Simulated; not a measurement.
**Elastic constants of CdSe (F-43m), step by step**

```xyz
2
Lattice="0.0000 3.0668 3.0668 3.0668 0.0000 3.0668 3.0668 3.0668 0.0000" Properties=species:S:1:pos:R:3 pbc="T T T"
Cd    0.0000    0.0000    0.0000
Se    4.6002    4.6002    4.6002
```

The conventional cell has a = 6.134 Å, b = 6.134 Å, c = 6.134 Å, α = 90.00°, β = 90.00°, γ = 90.00°. Cd (atom 1) is surrounded by 4 Se at 2.66 Å. Around Se (atom 2) lie 4 Cd at 2.66 Å.

Level of theory, where no other is named: r²SCAN, all-electron LAPW, scalar-relativistic. k mesh 8×8×8, strains of ±0.005, fixed occupations, basis error target 1 meV/atom. The cell was relaxed by PAW under this functional. This phase needn't be the one found at ambient conditions.

The cell is cubic and carries a residual pressure of 0.00 GPa at this level. Each strain component that symmetry leaves independent is applied at ±0.005, the ions relax wherever a strain frees them, and the stress (tension positive, GPa) is read. Shears are engineering strains, γ = 2ε.

```tsv
strain	size	σxx	σyy	σzz	σyz	σxz	σxy
xx	-0.005	-0.3130	-0.2289	-0.2289	0.0000	0.0000	0.0000
xx	+0.005	0.3176	0.2293	0.2293	0.0000	0.0000	0.0000
yz	-0.005	0.0043	0.0041	0.0041	-0.1127	0.0000	0.0000
yz	+0.005	0.0043	0.0041	0.0041	0.1127	0.0000	0.0000
```

A central difference gives one constant, for example C11 ≈ (0.3176 − (-0.3130))/(0.01) = 63.1 GPa; the program then imposes the crystal's symmetry on the whole matrix.

(1) What are the independent elastic constants?

(2) Do they meet the Born conditions?

(3) What moduli does a random aggregate of grains have?

(4) With the density of 5.509 g/cm³, how fast does sound travel, and what Debye temperature follows?

(5) How far do the constants move if PAW replaces LAPW in the same cell?

(6) What happens at 2 GPa (cell relaxed there)?

## Answers

(1) C11 = 63.1, C12 = 45.8, C44 = 22.5 GPa.

(2) C11 − C12 = 17.2, C11 + 2C12 = 154.7 and C44 = 22.5 GPa must all be positive, so the crystal is elastically stable; that says nothing yet of its phonons.

(3) B = (C11 + 2C12)/3 = 51.6 GPa. G_V = (C11 − C12 + 3C44)/5 = 17.0 and G_R = 5(C11 − C12)C44/(4C44 + 3(C11 − C12)) = 13.7, so G_H = 15.3 GPa. Then E = 9BG/(3B + G) = 41.8 GPa, ν = (3B − 2G)/(6B + 2G) = 0.365 and B/G = 3.36, on the ductile side of Pugh's 1.75 (a rule of thumb, made for metals; it doesn't predict ductility here).

(4) 

| direction | slow (m/s) | middle (m/s) | fast (m/s) |
| --- | --- | --- | --- |
| [100] | 2023 | 2023 | 3383 |
| [110] | 1251 | 2023 | 3738 |
| [111] | 1551 | 1551 | 3849 |

The mean of v⁻³ over directions and branches gives v_m = 1856 m/s and θ_D = (ħ/k_B) v_m (6π²n)^(1/3) = 180 K, n being atoms per volume. Young's modulus spans 24 to 59 GPa over directions, and the universal anisotropy index is 1.20.

(5) 

| constant | LAPW (GPa) | PAW (GPa) | difference |
| --- | --- | --- | --- |
| C11 | 63.1 | 63.0 | -0.1 |
| C12 | 45.8 | 45.9 | 0.1 |
| C44 | 22.5 | 22.5 | 0.0 |

(6) The volume falls to 0.9650 of its value, and C11 = 70.6, C12 = 55.4, C44 = 21.3 GPa (slopes of the stress), in this structure whether or not another phase takes over.

Caveats: constants at zero field, no piezoelectric stiffening; the frozen-core PAW files of the compared runs were fitted under PBE, their cores solved anew for this functional.

Cost: 3 timed runs behind this (r2SCAN elastic-constant; inputs of 2 atoms) took 1.7 to 4 min of wall time each, on one thread of Intel Xeon 6975P-C (Granite Rapids). Launch command: `dft run input.yaml --threads 1 --pin off --max-ram 2560MiB --backend cpu --events-out ev --progress --plain --runs-dir out`. The hosts were shared, so the times are rough. The program was a development build.
